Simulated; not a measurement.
The following input was run with an electronic-structure code.

```yaml
crystal:
  lattice:
    - [3.355, 0.0, 0.0]
    - [-1.6775, 2.9055152297, 0.0]
    - [0.0, 0.0, 6.134]
  atoms:
    - { symbol: V, position: [0.0, 0.0, 0.0], spin: 0.64 }
    - { symbol: Se, position: [0.3333333333, 0.6666666667, 0.25] }
    - { symbol: Se, position: [0.6666666667, 0.3333333333, 0.75] }
basis:
  ecutwfc: 420
kpoints:
  mp_grid: { grid: [12, 12, 8] }
hamiltonian:
  xc: pbe
  dispersion: d3bj
scf:
  occupations: { method: gaussian, width: 0.1 }
output:
  forces: true
  stress: true
  eigenvalues: true
  populations: true
  write_density: true
  write_potential: true
  elf: true
  volumetric_format: npy
magnetization:
  spin_polarized: true
relax:
  adjacent_minimum: "off"
  f_tol: 0.005
  max_steps: 80
  cell: { stress_tol: 0.05 }
```

Run as
```bash
dft run input.yaml --threads 1 --pin off --max-ram 2560MiB --backend cpu --events-out ev --progress --plain --runs-dir out
```

All numbers below come from DFT PBE+D3(BJ), scalar-relativistic, plane waves, PAW.

From the run's log, abridged:

```
Pseudopotentials: kind: paw
Pseudopotential: V, paw, valence charge 13, recommended cutoff 420 eV (normal)
Pseudopotential: Se, paw, valence charge 16, recommended cutoff 420 eV (normal)
Functional definition: PBE
Crystal: 3 atoms, lattice volume = 59.794 Å³
Basis set: ecut = 420 eV, 1185 PW (Γ), exchange–correlation on 48×48×90 points (8 copies of the dense FFT grid, shifted against one another)
Bands: 28, of which v1, the nominal top of the filled ones, is band 23 counted from 1 (22 counted from 0)
Symmetry: 12 space group operations
Space group: P-3m1 (ITA 164), of the structure as read, at distance tolerance 3.9e-5 Å
Magnetic group: BNS 164.85 (UNI 1315), of the structure as read, at distance tolerance 3.9e-5 Å
k-points: 131 of 1152
Initial density: superposition of atomic densities (chi_scale 0.1, normalization cell, long waves kept (reshape's long-wave potential 0.07 eV rms))
Starting moments: Σ|m| = 0.64 μB on 1 of 3 sites
Initial wavefunctions: pseudopotential atomic-orbital guess
Functional: x = pbe(κ = 0.804, μ = 0.21951497), c = pbe(β = 0.06672455)
SCF iter   1: F=—  HF=-13854.334688 eV  |F-HF|=—  |Δ(HF+E_count)|=         —  Δρ=2.54e-2 (↑2.46e-2 ↓2.54e-2) dr2=5.47e0  dr2_m=7.20e-3  M=0.544 μB ∫|m|=0.673 μB  β_m=0.30  ethr=3.10e-3  ⟨swp⟩=5.6  Hψ=26842  notcnv=0
Mixer restart at iter 1: flushing history
spin=Collinear: Kerker preconditioning applied to the charge; magnetization (m = ρ↑ − ρ↓) channel mixes plain (no charge-response kernel on spin).
SCF iter   2: F=—  HF=-13854.488060 eV  |F-HF|=—  |Δ(HF+E_count)|=   1.53e-1  Δρ=2.08e-2 (↑2.01e-2 ↓2.08e-2) dr2=4.18e0  dr2_m=4.05e-3  M=0.539 μB ∫|m|=0.679 μB  β_m=0.47  ethr=3.10e-3  ⟨swp⟩=2.0  Hψ=10577  notcnv=0  defer=218
SCF iter   3: F=—  HF=-13853.939569 eV  |F-HF|=—  |Δ(HF+E_count)|=   5.48e-1  Δρ=7.85e-3 (↑7.85e-3 ↓7.27e-3) dr2=4.76e-1  dr2_m=1.17e-4  M=0.543 μB ∫|m|=0.706 μB  β_m=0.66  ethr=3.10e-3  ⟨swp⟩=3.0  Hψ=11186  notcnv=0  defer=218
SCF iter   4: F=—  HF=-13853.933264 eV  |F-HF|=—  |Δ(HF+E_count)|=   6.30e-3  Δρ=4.44e-3 (↑3.69e-3 ↓4.44e-3) dr2=9.14e-2  dr2_m=3.23e-4  M=0.559 μB ∫|m|=0.730 μB  β_m=0.79  ethr=1.06e-3  ⟨swp⟩=2.2  Hψ=11360  notcnv=0  defer=232
SCF iter   5: F=—  HF=-13853.948969 eV  |F-HF|=—  |Δ(HF+E_count)|=         —  Δρ=2.25e-3 (↑2.02e-3 ↓2.25e-3) dr2=1.92e-2  dr2_m=1.03e-3  M=0.587 μB ∫|m|=0.773 μB  β_m=0.79  ethr=2.03e-4  ⟨swp⟩=2.0  Hψ=10521  notcnv=0  defer=232
Mixer restart at iter 5: flushing history
SCF iter   6: F=—  HF=-13853.949516 eV  |F-HF|=—  |Δ(HF+E_count)|=   5.47e-4  Δρ=2.13e-3 (↑2.13e-3 ↓1.04e-3) dr2=1.53e-2  dr2_m=6.09e-4  M=0.601 μB ∫|m|=0.797 μB  β_m=0.90  ethr=4.27e-5  ⟨swp⟩=2.2  Hψ=11880  notcnv=0  defer=227
SCF iter   7: F=—  HF=-13853.949832 eV  |F-HF|=—  |Δ(HF+E_count)|=   3.16e-4  Δρ=8.25e-4 (↑8.02e-4 ↓8.25e-4) dr2=6.65e-3  dr2_m=8.86e-5  M=0.607 μB ∫|m|=0.809 μB  β_m=0.95  ethr=3.40e-5  ⟨swp⟩=2.7  Hψ=10756  notcnv=0  defer=227
SCF iter   8: F=—  HF=-13853.949142 eV  |F-HF|=—  |Δ(HF+E_count)|=   6.89e-4  Δρ=3.85e-4 (↑3.71e-4 ↓3.85e-4) dr2=5.88e-4  dr2_m=2.17e-7  M=0.618 μB ∫|m|=0.830 μB  β_m=0.97  ethr=1.48e-5  ⟨swp⟩=2.0  Hψ=9086  notcnv=0  defer=227
SCF iter   9: F=—  HF=-13853.949618 eV  |F-HF|=—  |Δ(HF+E_count)|=   4.76e-4  Δρ=3.82e-4 (↑3.82e-4 ↓2.46e-4) dr2=3.28e-4  dr2_m=3.21e-6  M=0.619 μB ∫|m|=0.832 μB  β_m=0.99  ethr=1.31e-6  ⟨swp⟩=2.0  Hψ=12866  notcnv=0  defer=226
SCF iter  10: F=—  HF=-13853.949590 eV  |F-HF|=—  |Δ(HF+E_count)|=   2.82e-5  Δρ=6.88e-5 (↑6.88e-5 ↓6.63e-5) dr2=1.44e-5  dr2_m=1.05e-8  M=0.620 μB ∫|m|=0.834 μB  β_m=0.99  ethr=7.28e-7  ⟨swp⟩=3.0  Hψ=13340  notcnv=0  defer=226
SCF iter  11: F=—  HF=-13853.949595 eV  |F-HF|=—  |Δ(HF+E_count)|=   4.26e-6  Δρ=8.40e-5 (↑8.40e-5 ↓2.77e-5) dr2=8.66e-6  dr2_m=5.73e-7  M=0.620 μB ∫|m|=0.833 μB  β_m=0.88  ethr=3.19e-8  ⟨swp⟩=2.0  Hψ=12970  notcnv=0  defer=226
SCF iter  12: F=—  HF=-13853.949595 eV  |F-HF|=—  |Δ(HF+E_count)|=   2.57e-7  Δρ=3.13e-5 (↑3.13e-5 ↓1.08e-5) dr2=6.40e-7  dr2_m=1.60e-7  M=0.620 μB ∫|m|=0.833 μB  β_m=0.94  ethr=1.92e-8  ⟨swp⟩=2.0  Hψ=8871  notcnv=0  defer=226
SCF iter  13: F=—  HF=-13853.949595 eV  |F-HF|=—  |Δ(HF+E_count)|=   3.69e-7  Δρ=7.18e-6 (↑7.18e-6 ↓4.89e-6) dr2=2.59e-8  dr2_m=1.54e-8  M=0.620 μB ∫|m|=0.833 μB  β_m=0.97  ethr=1.42e-9  ⟨swp⟩=2.2  Hψ=10772  notcnv=0  defer=226
SCF iter  14: F=—  HF=-13853.949595 eV  |F-HF|=—  |Δ(HF+E_count)|=   3.99e-8  Δρ=2.44e-6 (↑2.44e-6 ↓1.01e-6) dr2=2.62e-9  dr2_m=1.32e-9  M=0.619 μB ∫|m|=0.833 μB  β_m=0.99  ethr=5.75e-11  ⟨swp⟩=2.2  Hψ=11491  notcnv=0  defer=226
SCF iter  15: F=-13853.949595 eV  HF=-13853.949595 eV  |F-HF|=7.28e-12  |Δ(HF+E_count)|=   2.10e-9  Δρ=2.46e-7 (↑2.46e-7 ↓1.61e-7) dr2=7.36e-11  dr2_m=1.04e-11  M=0.619 μB ∫|m|=0.833 μB  β_m=0.99  ethr=5.82e-12  ⟨swp⟩=9.8  Hψ=43853  notcnv=0
SCF iter  16: F=-13853.949595 eV  HF=-13853.949595 eV  |F-HF|=4.77e-10  |Δ(HF+E_count)|=  8.37e-11  Δρ=3.60e-7 (↑3.31e-7 ↓3.60e-7) dr2=5.08e-10  dr2_m=2.66e-13  M=0.619 μB ∫|m|=0.833 μB  β_m=0.92  ethr=1.00e-12  ⟨swp⟩=4.0  Hψ=32588  notcnv=0
SCF iter  17: F=-13853.949595 eV  HF=-13853.949595 eV  |F-HF|=3.64e-11  |Δ(HF+E_count)|=  4.00e-11  Δρ=9.15e-8 (↑8.98e-8 ↓9.15e-8) dr2=4.05e-11  dr2_m=8.71e-15  M=0.619 μB ∫|m|=0.833 μB  ethr=1.00e-12  ⟨swp⟩=4.0  Hψ=30298  notcnv=0
SCF 1 converged in 17 iterations: F = -13853.949595 eV  dr2 = 4.05e-11
relax step   1: F+E_penalty+E_count = -13853.94959520 eV  Δ(F+E_penalty+E_count) = +0.000e0 eV  max|allowed force component| = 3.628e-1 eV/Å  Δτ_max = 0.0000 Å  P = -0.800 GPa  Ω = 59.794 Å³  (17 SCF iters, dr2 threshold 1.00e-7 eV, accepted)
Crystal: 3 atoms, lattice volume = 52.712 Å³
Basis set: ecut = 420 eV, 1063 PW (Γ), exchange–correlation on 48×48×90 points (8 copies of the dense FFT grid, shifted against one another)
Initial density: handed on by an earlier stage of this run
Starting moments: Σ|m| = 0.64 μB on 1 of 3 sites; this step starts from the density that it was given
Initial wavefunctions: those handed on with the density
SCF iter   1: F=—  HF=-13854.002418 eV  |F-HF|=—  |Δ(HF+E_count)|=         —  Δρ=1.57e-2 (↑1.03e-2 ↓1.57e-2) dr2=6.43e-1  dr2_m=2.73e-2  M=0.448 μB ∫|m|=0.596 μB  β_m=0.30  ethr=1.42e-3  ⟨swp⟩=1.0  Hψ=35215  notcnv=0
spin=Collinear: Kerker preconditioning applied to the charge; magnetization (m = ρ↑ − ρ↓) channel mixes plain (no charge-response kernel on spin).
SCF iter   2: F=—  HF=-13853.971676 eV  |F-HF|=—  |Δ(HF+E_count)|=   3.07e-2  Δρ=1.16e-2 (↑8.29e-3 ↓1.16e-2) dr2=3.93e-1  dr2_m=1.95e-2  M=0.428 μB ∫|m|=0.566 μB  β_m=0.65  ethr=1.42e-3  ⟨swp⟩=2.0  Hψ=8774  notcnv=0  defer=2
SCF iter   3: F=—  HF=-13853.894575 eV  |F-HF|=—  |Δ(HF+E_count)|=   7.71e-2  Δρ=2.63e-3 (↑2.63e-3 ↓2.38e-3) dr2=2.01e-2  dr2_m=1.63e-3  M=0.353 μB ∫|m|=0.454 μB  β_m=0.72  ethr=8.73e-4  ⟨swp⟩=2.4  Hψ=10526  notcnv=0  defer=3
SCF iter   4: F=—  HF=-13853.895157 eV  |F-HF|=—  |Δ(HF+E_count)|=   5.82e-4  Δρ=2.97e-3 (↑2.97e-3 ↓1.18e-3) dr2=7.91e-3  dr2_m=9.14e-4  M=0.312 μB ∫|m|=0.397 μB  β_m=0.84  ethr=4.46e-5  ⟨swp⟩=2.2  Hψ=11354  notcnv=0  defer=112
SCF iter   5: F=—  HF=-13853.895553 eV  |F-HF|=—  |Δ(HF+E_count)|=   3.96e-4  Δρ=1.06e-3 (↑5.24e-4 ↓1.06e-3) dr2=4.66e-4  dr2_m=1.85e-4  M=0.289 μB ∫|m|=0.363 μB  β_m=0.92  ethr=1.76e-5  ⟨swp⟩=2.6  Hψ=13403  notcnv=0  defer=89
   ...
SCF iter   6: F=—  HF=-13853.986288 eV  |F-HF|=—  |Δ(HF+E_count)|=   1.85e-6  Δρ=4.86e-5 (↑4.86e-5 ↓2.72e-5) dr2=7.93e-7  dr2_m=5.42e-7  M=0.464 μB ∫|m|=0.606 μB  β_m=0.85  ethr=1.37e-8  ⟨swp⟩=2.1  Hψ=13322  notcnv=0
SCF iter   7: F=—  HF=-13853.986288 eV  |F-HF|=—  |Δ(HF+E_count)|=   8.09e-7  Δρ=1.27e-5 (↑1.27e-5 ↓4.30e-6) dr2=2.27e-7  dr2_m=1.19e-8  M=0.463 μB ∫|m|=0.604 μB  β_m=0.83  ethr=1.76e-9  ⟨swp⟩=2.0  Hψ=10008  notcnv=0
SCF iter   8: F=—  HF=-13853.986289 eV  |F-HF|=—  |Δ(HF+E_count)|=   2.68e-7  Δρ=6.68e-6 (↑6.68e-6 ↓2.74e-6) dr2=8.06e-8  dr2_m=2.55e-9  M=0.463 μB ∫|m|=0.604 μB  β_m=0.92  ethr=5.05e-10  ⟨swp⟩=2.0  Hψ=9226  notcnv=0
SCF iter   9: F=—  HF=-13853.986289 eV  |F-HF|=—  |Δ(HF+E_count)|=   1.28e-7  Δρ=2.52e-6 (↑2.52e-6 ↓1.14e-6) dr2=1.37e-8  dr2_m=2.81e-10  M=0.463 μB ∫|m|=0.604 μB  β_m=0.91  ethr=1.79e-10  ⟨swp⟩=2.0  Hψ=10446  notcnv=0
SCF iter  10: F=-13853.986289 eV  HF=-13853.986289 eV  |F-HF|=4.59e-8  |Δ(HF+E_count)|=   2.05e-8  Δρ=3.71e-6 (↑3.71e-6 ↓3.19e-6) dr2=4.90e-8  dr2_m=4.53e-11  M=0.463 μB ∫|m|=0.604 μB  ethr=3.05e-11  ⟨swp⟩=4.9  Hψ=39206  notcnv=0
SCF 4 converged in 10 iterations: F = -13853.986289 eV  dr2 = 4.90e-8
relax step   4: F+E_penalty+E_count = -13853.98628871 eV  Δ(F+E_penalty+E_count) = -1.592e-3 eV  max|allowed force component| = 3.915e-2 eV/Å  Δτ_max = 0.0161 Å  P = -0.186 GPa  Ω = 56.390 Å³  energy of the carried Pulay correction = +6.034e-4 eV  (10 SCF iters, dr2 threshold 3.00e-7 eV, accepted)
Crystal: 3 atoms, lattice volume = 56.365 Å³
SCF iter   1: F=—  HF=-13853.986401 eV  |F-HF|=—  |Δ(HF+E_count)|=         —  Δρ=1.29e-4 (↑1.29e-4 ↓7.88e-5) dr2=2.10e-5  dr2_m=1.06e-6  M=0.462 μB ∫|m|=0.603 μB  β_m=0.65  ethr=4.71e-8  ⟨swp⟩=2.2  Hψ=28304  notcnv=0
SCF iter   2: F=—  HF=-13853.986391 eV  |F-HF|=—  |Δ(HF+E_count)|=   1.01e-5  Δρ=9.02e-5 (↑8.86e-5 ↓9.02e-5) dr2=4.13e-5  dr2_m=1.03e-8  M=0.462 μB ∫|m|=0.603 μB  β_m=0.30  ethr=4.67e-8  ⟨swp⟩=2.0  Hψ=13301  notcnv=0
SCF iter   3: F=—  HF=-13853.986393 eV  |F-HF|=—  |Δ(HF+E_count)|=   2.22e-6  Δρ=4.07e-5 (↑3.43e-5 ↓4.07e-5) dr2=1.18e-6  dr2_m=2.29e-7  M=0.462 μB ∫|m|=0.603 μB  β_m=0.63  ethr=4.67e-8  ⟨swp⟩=2.0  Hψ=9977  notcnv=0
SCF iter   4: F=—  HF=-13853.986401 eV  |F-HF|=—  |Δ(HF+E_count)|=   7.30e-6  Δρ=2.36e-5 (↑8.29e-6 ↓2.36e-5) dr2=1.01e-6  dr2_m=8.86e-8  M=0.462 μB ∫|m|=0.602 μB  β_m=0.76  ethr=2.62e-9  ⟨swp⟩=2.0  Hψ=11991  notcnv=0
SCF iter   5: F=—  HF=-13853.986403 eV  |F-HF|=—  |Δ(HF+E_count)|=   1.98e-6  Δρ=1.40e-5 (↑4.36e-6 ↓1.40e-5) dr2=1.93e-7  dr2_m=1.66e-8  M=0.462 μB ∫|m|=0.602 μB  β_m=0.76  ethr=2.24e-9  ⟨swp⟩=2.0  Hψ=9181  notcnv=0
SCF iter   6: F=—  HF=-13853.986403 eV  |F-HF|=—  |Δ(HF+E_count)|=   1.70e-7  Δρ=1.01e-5 (↑1.01e-5 ↓3.25e-6) dr2=1.11e-7  dr2_m=8.83e-9  M=0.462 μB ∫|m|=0.602 μB  β_m=0.78  ethr=4.30e-10  ⟨swp⟩=2.3  Hψ=13438  notcnv=0
SCF iter   7: F=—  HF=-13853.986403 eV  |F-HF|=—  |Δ(HF+E_count)|=   9.47e-8  Δρ=6.40e-6 (↑6.40e-6 ↓1.91e-6) dr2=5.91e-8  dr2_m=3.52e-9  M=0.462 μB ∫|m|=0.602 μB  β_m=0.83  ethr=2.47e-10  ⟨swp⟩=2.2  Hψ=9581  notcnv=0
SCF iter   8: F=—  HF=-13853.986403 eV  |F-HF|=—  |Δ(HF+E_count)|=   3.25e-8  Δρ=3.43e-6 (↑3.43e-6 ↓7.60e-7) dr2=1.32e-8  dr2_m=1.17e-9  M=0.462 μB ∫|m|=0.602 μB  β_m=0.91  ethr=1.31e-10  ⟨swp⟩=2.7  Hψ=11775  notcnv=0
SCF iter   9: F=-13853.986403 eV  HF=-13853.986403 eV  |F-HF|=6.68e-8  |Δ(HF+E_count)|=   1.79e-8  Δρ=4.46e-6 (↑4.46e-6 ↓3.82e-6) dr2=7.09e-8  dr2_m=6.51e-11  M=0.462 μB ∫|m|=0.601 μB  ethr=2.93e-11  ⟨swp⟩=4.9  Hψ=38948  notcnv=0
SCF 5 converged in 9 iterations: F = -13853.986403 eV  dr2 = 7.09e-8
relax step   5: F+E_penalty+E_count = -13853.98640285 eV  Δ(F+E_penalty+E_count) = -1.141e-4 eV  max|allowed force component| = 7.419e-3 eV/Å  Δτ_max = 0.0017 Å  P = -0.036 GPa  Ω = 56.365 Å³  energy of the carried Pulay correction = +6.079e-4 eV  (9 SCF iters, dr2 threshold 2.84e-7 eV, accepted)
Crystal: 3 atoms, lattice volume = 56.341 Å³
Basis set: ecut = 420 eV, 1123 PW (Γ), exchange–correlation on 48×48×90 points (8 copies of the dense FFT grid, shifted against one another)
SCF iter   1: F=—  HF=-13853.986416 eV  |F-HF|=—  |Δ(HF+E_count)|=         —  Δρ=4.13e-5 (↑3.50e-5 ↓4.13e-5) dr2=2.53e-6  dr2_m=7.29e-8  M=0.462 μB ∫|m|=0.602 μB  β_m=0.65  ethr=5.77e-9  ⟨swp⟩=2.9  Hψ=33444  notcnv=0
SCF iter   2: F=—  HF=-13853.986415 eV  |F-HF|=—  |Δ(HF+E_count)|=   6.30e-7  Δρ=2.73e-5 (↑2.73e-5 ↓1.45e-5) dr2=6.80e-7  dr2_m=1.47e-7  M=0.462 μB ∫|m|=0.602 μB  β_m=0.42  ethr=5.62e-9  ⟨swp⟩=2.7  Hψ=12825  notcnv=0
SCF iter   3: F=—  HF=-13853.986415 eV  |F-HF|=—  |Δ(HF+E_count)|=   9.37e-8  Δρ=1.66e-5 (↑1.66e-5 ↓1.16e-5) dr2=9.48e-8  dr2_m=7.95e-8  M=0.462 μB ∫|m|=0.602 μB  β_m=0.57  ethr=1.51e-9  ⟨swp⟩=2.0  Hψ=9163  notcnv=0
SCF iter   4: F=—  HF=-13853.986415 eV  |F-HF|=—  |Δ(HF+E_count)|=   1.85e-7  Δρ=9.34e-6 (↑7.44e-6 ↓9.34e-6) dr2=1.69e-8  dr2_m=3.34e-8  M=0.462 μB ∫|m|=0.602 μB  β_m=0.70  ethr=2.11e-10  ⟨swp⟩=2.0  Hψ=11830  notcnv=0
SCF iter   5: F=—  HF=-13853.986415 eV  |F-HF|=—  |Δ(HF+E_count)|=   4.97e-8  Δρ=9.36e-6 (↑9.36e-6 ↓2.44e-6) dr2=3.92e-8  dr2_m=1.68e-8  M=0.462 μB ∫|m|=0.603 μB  β_m=0.70  ethr=3.76e-11  ⟨swp⟩=2.0  Hψ=13268  notcnv=0
SCF iter   6: F=—  HF=-13853.986415 eV  |F-HF|=—  |Δ(HF+E_count)|=   2.17e-8  Δρ=1.52e-6 (↑1.26e-6 ↓1.52e-6) dr2=5.23e-10  dr2_m=7.70e-10  M=0.462 μB ∫|m|=0.603 μB  β_m=0.85  ethr=3.76e-11  ⟨swp⟩=2.1  Hψ=13318  notcnv=0
SCF iter   7: F=—  HF=-13853.986415 eV  |F-HF|=—  |Δ(HF+E_count)|=  2.36e-11  Δρ=4.52e-7 (↑3.49e-7 ↓4.52e-7) dr2=5.41e-10  dr2_m=1.22e-11  M=0.462 μB ∫|m|=0.603 μB  β_m=0.90  ethr=1.16e-12  ⟨swp⟩=2.0  Hψ=13287  notcnv=0
SCF iter   8: F=-13853.986415 eV  HF=-13853.986415 eV  |F-HF|=1.10e-8  |Δ(HF+E_count)|=   1.92e-9  Δρ=1.78e-6 (↑1.78e-6 ↓1.57e-6) dr2=1.17e-8  dr2_m=9.33e-12  M=0.462 μB ∫|m|=0.603 μB  ethr=1.16e-12  ⟨swp⟩=3.9  Hψ=35388  notcnv=0
SCF 6 converged in 8 iterations: F = -13853.986415 eV  dr2 = 1.17e-8
relax step   6: F+E_penalty+E_count = -13853.98641528 eV  Δ(F+E_penalty+E_count) = -1.243e-5 eV  max|allowed force component| = 7.672e-5 eV/Å  Δτ_max = 0.0003 Å  P =  0.000 GPa  Ω = 56.341 Å³  energy of the carried Pulay correction = +6.122e-4 eV  (8 SCF iters, dr2 threshold 1.78e-8 eV, accepted)
Basis set: ecut = 420 eV, 1123 PW (Γ), exchange–correlation on 48×48×80 points (8 copies of the dense FFT grid, shifted against one another)
Initial wavefunctions: pseudopotential atomic-orbital guess (no wavefunctions were taken with the density)
SCF iter   1: F=—  HF=-13853.985830 eV  |F-HF|=—  |Δ(HF+E_count)|=         —  Δρ=3.82e-5 (↑3.82e-5 ↓3.77e-5) dr2=2.12e-6  dr2_m=7.57e-9  M=0.462 μB ∫|m|=0.603 μB  β_m=0.65  ethr=1.04e-7  ⟨swp⟩=3.0  Hψ=43703  notcnv=0
SCF iter   2: F=—  HF=-13853.985830 eV  |F-HF|=—  |Δ(HF+E_count)|=   4.20e-7  Δρ=2.65e-5 (↑2.65e-5 ↓2.07e-5) dr2=2.47e-6  dr2_m=9.52e-9  M=0.462 μB ∫|m|=0.603 μB  β_m=0.37  ethr=4.70e-9  ⟨swp⟩=2.0  Hψ=13039  notcnv=0
SCF iter   3: F=—  HF=-13853.985831 eV  |F-HF|=—  |Δ(HF+E_count)|=   3.66e-7  Δρ=1.30e-5 (↑1.24e-5 ↓1.30e-5) dr2=6.19e-8  dr2_m=6.40e-10  M=0.462 μB ∫|m|=0.603 μB  β_m=0.46  ethr=4.70e-9  ⟨swp⟩=2.0  Hψ=9130  notcnv=0
SCF iter   4: F=—  HF=-13853.985831 eV  |F-HF|=—  |Δ(HF+E_count)|=   2.98e-7  Δρ=4.38e-6 (↑4.18e-6 ↓4.38e-6) dr2=4.30e-8  dr2_m=9.92e-11  M=0.462 μB ∫|m|=0.603 μB  β_m=0.54  ethr=1.38e-10  ⟨swp⟩=2.0  Hψ=13250  notcnv=0
SCF iter   5: F=—  HF=-13853.985831 eV  |F-HF|=—  |Δ(HF+E_count)|=   1.91e-7  Δρ=2.65e-6 (↑1.86e-6 ↓2.65e-6) dr2=2.05e-8  dr2_m=1.70e-10  M=0.462 μB ∫|m|=0.603 μB  β_m=0.77  ethr=9.56e-11  ⟨swp⟩=2.2  Hψ=11605  notcnv=0
SCF iter   6: F=—  HF=-13853.985831 eV  |F-HF|=—  |Δ(HF+E_count)|=   1.06e-7  Δρ=1.32e-6 (↑1.32e-6 ↓1.25e-6) dr2=3.21e-9  dr2_m=6.66e-10  M=0.462 μB ∫|m|=0.603 μB  β_m=0.71  ethr=4.55e-11  ⟨swp⟩=2.1  Hψ=13327  notcnv=0
SCF iter   7: F=—  HF=-13853.985831 eV  |F-HF|=—  |Δ(HF+E_count)|=   2.25e-9  Δρ=1.07e-6 (↑4.59e-7 ↓1.07e-6) dr2=3.32e-10  dr2_m=2.93e-10  M=0.462 μB ∫|m|=0.603 μB  β_m=0.86  ethr=7.13e-12  ⟨swp⟩=2.1  Hψ=9465  notcnv=0
SCF iter   8: F=—  HF=-13853.985831 eV  |F-HF|=—  |Δ(HF+E_count)|=   3.78e-9  Δρ=9.65e-7 (↑9.65e-7 ↓7.22e-7) dr2=2.76e-9  dr2_m=8.88e-12  M=0.462 μB ∫|m|=0.603 μB  β_m=0.86  ethr=1.00e-12  ⟨swp⟩=3.0  Hψ=14866  notcnv=0
SCF iter   9: F=—  HF=-13853.985831 eV  |F-HF|=—  |Δ(HF+E_count)|=   4.93e-9  Δρ=1.77e-7 (↑1.77e-7 ↓5.05e-8) dr2=4.70e-11  dr2_m=2.46e-12  M=0.462 μB ∫|m|=0.603 μB  β_m=0.93  ethr=1.00e-12  ⟨swp⟩=3.0  Hψ=14205  notcnv=0
SCF iter  10: F=—  HF=-13853.985831 eV  |F-HF|=—  |Δ(HF+E_count)|=  5.28e-11  Δρ=1.27e-8 (↑1.27e-8 ↓1.09e-8) dr2=5.11e-14  dr2_m=5.67e-14  M=0.462 μB ∫|m|=0.603 μB  β_m=0.87  ethr=1.00e-12  ⟨swp⟩=2.0  Hψ=8214  notcnv=0
SCF iter  11: F=-13853.985831 eV  HF=-13853.985831 eV  |F-HF|=0.00e0  |Δ(HF+E_count)|=  3.64e-12  Δρ=1.32e-8 (↑1.13e-8 ↓1.32e-8) dr2=6.60e-13  dr2_m=1.25e-15  M=0.462 μB ∫|m|=0.603 μB  ethr=1.00e-12  ⟨swp⟩=3.3  Hψ=27105  notcnv=0
SCF 7 converged in 11 iterations: F = -13853.985831 eV  dr2 = 6.60e-13
SCF converged after 11 iterations
Magnetization: 0.4623 μB (22.7312 up, 22.2688 down)
Absolute magnetization: 0.6007 μB (∫|ρ↑−ρ↓|, with the PAW one-centre terms)
Spin contamination: 0.0131 ħ² per cell (⟨S²⟩ above its minimum at these occupations)
Per-site moments (μB) at R_I (Å): [(0.43902258, 1.01848011), (-0.02138422, 1.01848011), (-0.02138422, 1.01848011)]
Free energy (F): -13853.985831 eV
Harris-Foulkes:  -13853.985831 eV  (|F-HF|=0.00e0)
Internal energy: -13853.976882 eV  (E = F + TS)
E sigma→0 (E₀):  -13853.981357 eV
Entropy (-TS):   -0.008950 eV (-2.983 meV/atom)
Fermi energy:    11.860110 eV
--- Per-component energies (eV) ---
  E_band       = -873.657908
  E_kinetic    = 574.953427
  E_local      = -5671.584822  (includes V_loc(G=0)·N_el)
  E_nonlocal   = -1236.738931
  E_hartree    = 2791.519114
  E_xc         = -340.090107
  E_vxc        = -363.420361  (∫ρ·V_xc dr)
  E_paw        = -4935.364149  (= ΣΔE_a)
  E_vpaw       = 240.095449  (= ΣTr[D̂ρ^β])
  E_aug_tail   = -0.000873  (compensation charges beyond the density's cutoff)
  E_ewald      = -5035.264576
  E_disp       = -1.405964  (pairwise vdW)
  E_smearing   = -0.008950  (= −TS)
--- Forces (eV/Å), atoms counted from 1 ---
  atom   1  V      0.00000000     0.00000000     0.00000000
  atom   2  Se     0.00000000     0.00000000     0.00025051
  atom   3  Se     0.00000000     0.00000000    -0.00025051
--- Stress (GPa, compression-positive) ---
       -0.001106       0.000000       0.000000
        0.000000      -0.001106       0.000000
        0.000000       0.000000       0.003214
  P = ⅓ Tr σ = 0.0003 GPa (0.003 kbar)
--- Band table (eV; the first three rows and the last of 262) ---
  k-point 0 ↑: bands = ["-53.0193", "-35.9162", "-35.9162", "-35.9157", "-35.9157", "-35.8882", "-35.8882", "-35.8874", "-35.8874", "-35.8752", "-35.8743", "-26.8622", "-26.8622", "-26.8105", "-3.0847", "-1.5006", "5.4264", "9.4659", "9.4659", "11.3506", "11.5320", "11.5320", "11.6646", "12.8768", "12.8768", "14.9925", "14.9925", "18.2894"]
  k-point 1 ↑: bands = ["-53.0193", "-35.9162", "-35.9162", "-35.9157", "-35.9157", "-35.8882", "-35.8882", "-35.8874", "-35.8874", "-35.8752", "-35.8744", "-26.8622", "-26.8622", "-26.8105", "-3.0408", "-1.5811", "5.5983", "9.4723", "9.4723", "10.7967", "11.5305", "11.5305", "11.9457", "12.8340", "12.8340", "15.0500", "15.0500", "18.3297"]
  k-point 2 ↑: bands = ["-53.0193", "-35.9162", "-35.9162", "-35.9157", "-35.9157", "-35.8881", "-35.8881", "-35.8875", "-35.8875", "-35.8751", "-35.8745", "-26.8622", "-26.8622", "-26.8105", "-2.9133", "-1.7935", "6.0794", "9.4881", "9.4881", "9.9035", "11.5270", "11.5270", "12.1429", "12.7370", "12.7370", "15.1832", "15.1832", "18.4730"]
  k-point 130 ↓: bands = ["-52.5360", "-35.9209", "-35.9199", "-35.9199", "-35.9196", "-35.8926", "-35.8923", "-35.8923", "-35.8907", "-35.8741", "-35.8741", "-26.4698", "-26.4698", "-26.3065", "-0.6344", "-0.6344", "6.8842", "6.8842", "7.3826", "7.8941", "9.2730", "9.2730", "12.6949", "12.6949", "12.9544", "15.0356", "15.0356", "18.6646"]
--- Relaxed structure (6 steps of the walk, 5 accepted, 1 SCFs on fresh bases) ---
  F+E_penalty+E_count = -13853.98583142 eV   max|allowed force component| = 2.505e-4 eV/Å   (the final SCF, on the basis selected at the relaxed cell)
  cell:  # Å, volume = 56.3412 Å³
    - [3.29770672, 0.0, 0.0]
    - [-1.64885336, 2.85589779, 0.0]
    - [0.0, 0.0, 5.98234809]
  atoms:
    - { symbol: V, position: [0.0, 0.0, 0.0] }
    - { symbol: Se, position: [0.33333333, 0.66666666, 0.26277473] }
    - { symbol: Se, position: [0.66666666, 0.33333333, 0.73722526] }
--- Löwdin populations: 3 sites ---
  site symbol q [e]    m [muB]
     0      V     12.4228     0.5365
     1     Se     16.1944    -0.0393
     2     Se     16.1944    -0.0393
  spilling = 0.004186 (of n_electrons = 45.000000)
```

The relaxation met its thresholds.

It took 4.4 min on 1 thread of Arm Neoverse V1 (shared host), peak memory 0.61 GiB.

The cell holds one magnetic atom, so it can only be ferromagnetic; an antiferromagnetic order may lie lower.